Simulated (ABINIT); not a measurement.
Here is an ABINIT 10.8.3 (patched build) calculation.

run.abi

```
# Pseudopotentials
pp_dirpath "./"
pseudos "Yb.GGA_PBE-dft.xml, P.GGA_PBE-dft.xml"

# Structure
acell 7.4181261303 7.4181261303 7.4181261303
rprim
     0.0000000000     0.7071067812     0.7071067812
     0.7071067812     0.0000000000     0.7071067812
     0.7071067812     0.7071067812     0.0000000000
ntypat 2
znucl 70 15
natom 2
typat 1 2
xred
     0.5000000000     0.5000000000     0.5000000000
     0.0000000000     0.0000000000     0.0000000000

# Plane-wave basis
ecut 489.804952 eV
pawecutdg 36.0

# k points
kptopt 1
ngkpt 8 8 8
nshiftk 1
shiftk 0.0 0.0 0.0

# Exchange and correlation
ixc -497498
usekden 1
pawxcdev 0

# Bands and occupations
nband 22
occopt 3
tsmear 0.05 eV

# Spin
nsppol 2
spinat
     0.0000000000     0.0000000000     1.0000000000
     0.0000000000     0.0000000000     0.0000000000

# SCF cycle
nstep 100
tolvrs 1.0e-7

# Output
iomode 3
prtwf 0
prtden 0
prteig 0
prtebands 0
```

Potentials or basis: unnamed-code PAW PBE default generated set, frozen core.

Command:

```sh
$ mpirun --bind-to none -np 4 abinit run.abi > log 2>&1
```

Task: What does it give for the pressure?

Result: 2.1 GPa.

Task: Estimate the site moments.

Result: Yb +0.38; P +0.01 μB.

Task: What does it give for the net moment?

Result: 0.40 μB per cell.

Task: What does it give for the band gap on the k mesh?

Result: None (metal or under the smearing width).

Caveat: small starting moments can end in a higher magnetic state in this program; the PAW data sets were made with another functional, which shifts forces and pressure a little; spin-orbit coupling is left out, which moves the levels of the heavy elements; without U or exact exchange the f levels are misplaced, which can close gaps and shift moments and volumes; the atomic spheres overlap. The state reached can hang on the start; a lower one may exist.

Time and hardware: a run of the r2SCAN single point behind this (2 atoms in its input) took 13 min of wall time on 4 MPI ranks of Arm Neoverse N1. The host was shared with other jobs.
